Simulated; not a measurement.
A first try at a relaxation driven by ASE of HgS, space group F-43m, using the program, Python API.

Run as a notebook:

```python
import warnings

import dft as az
from ase import Atoms
from ase.calculators.calculator import Calculator, all_changes
from ase.filters import FrechetCellFilter
from ase.optimize import LBFGS
from ase.units import GPa
import numpy as np
```

```python
SETTINGS = {
    "xc": "pbesol",
    "cutoff_ev": 420,
    "k_density": 1.8,
    "filling": "cold",
    "sigma": 0.01,
    "max_scf": 2,
}
```

```python
class DftEngine(Calculator):
    implemented_properties = ["energy", "free_energy", "forces", "stress"]

    def calculate(self, atoms=None, properties=("energy",), system_changes=all_changes):
        super().calculate(atoms, properties, system_changes)
        bare = self.atoms.copy()
        bare.set_constraint()
        bare.set_momenta(None)
        job = (
            az.Crystal.from_ase(bare).calculation()
            .functional(SETTINGS["xc"])
            .basis(SETTINGS["cutoff_ev"])
            .kpoints(density=SETTINGS["k_density"])
            .occupations(SETTINGS["filling"], width=SETTINGS["sigma"])
            .scf(max_iterations=SETTINGS["max_scf"])
            .forces()
            .stress()
        )
        report = job.run(threads=1, pin="off").report
        self.results["energy"] = self.results["free_energy"] = report["lagrangian_ev"]
        self.results["forces"] = np.array(report["forces_ev_ang"])
        s = -np.array(report["stress_gpa"]) * GPa  # ASE counts tension as positive
        self.results["stress"] = s[[0, 1, 2, 1, 0, 0], [0, 1, 2, 2, 2, 1]]
```

```python
warnings.simplefilter("ignore")
atoms = Atoms(
    ["Hg", "S"],
    cell=[[0.0, 2.92585, 2.92585], [2.92585, 0.0, 2.92585], [2.92585, 2.92585, 0.0]],
    scaled_positions=[
        [0.0, 0.0, 0.0],
        [0.25, 0.25, 0.25],
    ],
    pbc=True,
)
atoms.rattle(0.07, seed=63)
atoms.calc = DftEngine()
before = atoms.get_potential_energy(), atoms.get_volume()
target = FrechetCellFilter(atoms)
optimiser = LBFGS(target, logfile=None)


def tell():
    fmax = np.linalg.norm(target.get_forces(), axis=1).max()
    print(f"step {optimiser.nsteps:2d}  E = {atoms.get_potential_energy():.5f} eV  fmax = {fmax:.4f}  V = {atoms.get_volume():.3f} A^3")


optimiser.attach(tell)
met = optimiser.run(fmax=0.02, steps=12)
print("threshold met:", bool(met), " energy gained:", round(before[0] - atoms.get_potential_energy(), 5), "eV")
print("cell lengths and angles:", np.round(atoms.cell.cellpar(), 3))
np.round(atoms.get_scaled_positions(), 4)
```

    Traceback (most recent call last):
      File "<cell 4>", line 13, in <module>
        before = atoms.get_potential_energy(), atoms.get_volume()
                 ~~~~~~~~~~~~~~~~~~~~~~~~~~^^
      File "<cell 3>", line 19, in calculate
        report = job.run(threads=1, pin="off").report
                 ~~~~~~~^^^^^^^^^^^^^^^^^^^^^^
      ...
    dft.NonConvergedError: did not converge after 2 iterations: dr2 = 4.96e-3 (threshold 1.00e-7), under the density mixer `msr1`, which `scf.mixing.algorithm: auto` chose by the deck's other keys (type `scf.mixing.algorithm: msr1` to keep it); raise `scf.max_iter`, which need not help a stalled SCF, or adjust the mixing (`scf.mixing`) or, under a smearing, its width (`scf.occupations.width`, in either direction: another width is another result); this run sums exchange and correlation on more points than the dense box has (`basis.xc_grid`), where a deck that converges on the dense box may not converge: try another level (where the key is left out runs that use forces, runs that use the stress, dielectric runs by a finite field, finite-displacement phonons, runs of phonons.displacement_patterns under a GGA or a meta-GGA, phonons by method: dfpt, dielectric runs by the response, runs on support functions, runs on PAW files under a meta-GGA or a hybrid on one, runs at kind: all_electron or under a hybrid on a GGA, runs under a text's formulas of a gradient, and runs on PAW files that evaluate rPW86 or Becke's exchange or LYP's correlation can take a finer level, which can go by the [...]

What is wrong, and how is it mended?

The fault: the SCF is allowed too few iterations. The change:

```diff
--- before
+++ after
@@
     "cutoff_ev": 420,
-    "k_density": 1.8,
+    "kgrid": (4, 4, 4),
     "filling": "cold",
     "sigma": 0.01,
-    "max_scf": 2,
 }
@@
             .basis(SETTINGS["cutoff_ev"])
-            .kpoints(density=SETTINGS["k_density"])
+            .kpoints(*SETTINGS["kgrid"])
             .occupations(SETTINGS["filling"], width=SETTINGS["sigma"])
-            .scf(max_iterations=SETTINGS["max_scf"])
             .forces()
```

The cells in order, each with its output:

(earlier cells as before)

```python
SETTINGS = {
    "xc": "pbesol",
    "cutoff_ev": 420,
    "kgrid": (4, 4, 4),
    "filling": "cold",
    "sigma": 0.01,
}
```

```python
class DftEngine(Calculator):
    implemented_properties = ["energy", "free_energy", "forces", "stress"]

    def calculate(self, atoms=None, properties=("energy",), system_changes=all_changes):
        super().calculate(atoms, properties, system_changes)
        bare = self.atoms.copy()
        bare.set_constraint()
        bare.set_momenta(None)
        job = (
            az.Crystal.from_ase(bare).calculation()
            .functional(SETTINGS["xc"])
            .basis(SETTINGS["cutoff_ev"])
            .kpoints(*SETTINGS["kgrid"])
            .occupations(SETTINGS["filling"], width=SETTINGS["sigma"])
            .forces()
            .stress()
        )
        report = job.run(threads=1, pin="off").report
        self.results["energy"] = self.results["free_energy"] = report["lagrangian_ev"]
        self.results["forces"] = np.array(report["forces_ev_ang"])
        s = -np.array(report["stress_gpa"]) * GPa  # ASE counts tension as positive
        self.results["stress"] = s[[0, 1, 2, 1, 0, 0], [0, 1, 2, 2, 2, 1]]
```

```python
warnings.simplefilter("ignore")
atoms = Atoms(
    ["Hg", "S"],
    cell=[[0.0, 2.92585, 2.92585], [2.92585, 0.0, 2.92585], [2.92585, 2.92585, 0.0]],
    scaled_positions=[
        [0.0, 0.0, 0.0],
        [0.25, 0.25, 0.25],
    ],
    pbc=True,
)
atoms.rattle(0.07, seed=63)
atoms.calc = DftEngine()
before = atoms.get_potential_energy(), atoms.get_volume()
target = FrechetCellFilter(atoms)
optimiser = LBFGS(target, logfile=None)


def tell():
    fmax = np.linalg.norm(target.get_forces(), axis=1).max()
    print(f"step {optimiser.nsteps:2d}  E = {atoms.get_potential_energy():.5f} eV  fmax = {fmax:.4f}  V = {atoms.get_volume():.3f} A^3")


optimiser.attach(tell)
met = optimiser.run(fmax=0.02, steps=12)
print("threshold met:", bool(met), " energy gained:", round(before[0] - atoms.get_potential_energy(), 5), "eV")
print("cell lengths and angles:", np.round(atoms.cell.cellpar(), 3))
np.round(atoms.get_scaled_positions(), 4)
```

    step  0  E = -14553.19013 eV  fmax = 0.3746  V = 50.094 A^3
    step  1  E = -14553.19771 eV  fmax = 0.3060  V = 50.347 A^3
    step  2  E = -14553.21567 eV  fmax = 0.1492  V = 51.400 A^3
    step  3  E = -14553.21714 eV  fmax = 0.1134  V = 51.489 A^3
    step  4  E = -14553.21877 eV  fmax = 0.1193  V = 51.419 A^3
    step  5  E = -14553.21991 eV  fmax = 0.1007  V = 51.185 A^3
    step  6  E = -14553.22087 eV  fmax = 0.0739  V = 50.815 A^3
    step  7  E = -14553.22118 eV  fmax = 0.0683  V = 50.717 A^3
    step  8  E = -14553.22172 eV  fmax = 0.0670  V = 50.652 A^3
    step  9  E = -14553.22256 eV  fmax = 0.0589  V = 50.682 A^3
    step 10  E = -14553.22317 eV  fmax = 0.0330  V = 50.841 A^3
    step 11  E = -14553.22330 eV  fmax = 0.0162  V = 50.952 A^3
    threshold met: True  energy gained: 0.03318 eV
    cell lengths and angles: [ 4.167  4.161  4.16  60.017 59.92  59.941]
    array([[0.0163, 0.9697, 0.9967],
           [0.2661, 0.2198, 0.2475]])

Reading the output:
- Absolute energies stand on the zero of these potentials, so only differences at equal settings mean something. A total without «per atom» is that of the cell as typed.
- Cold and Methfessel-Paxton smearing aren't meant for a gap as narrow as their width.
- The calculator gives ASE the free energy under both names; ASE's own meaning of energy is the limit of zero smearing.
- The gap on the mesh is very small: a semilocal functional closes or nearly closes the gap of many narrow semiconductors.
- Spin-orbit coupling, which matters for elements this heavy, is left out.
- The structure is a deposited one; some such entries were measured under pressure or heat, so a shift against it needn't be the functional's error alone.
- Hardware and time: 16 s on 1 thread of Intel(R) Xeon(R) 6975P-C (Granite Rapids) (shared host), peak memory 0.49 GiB.
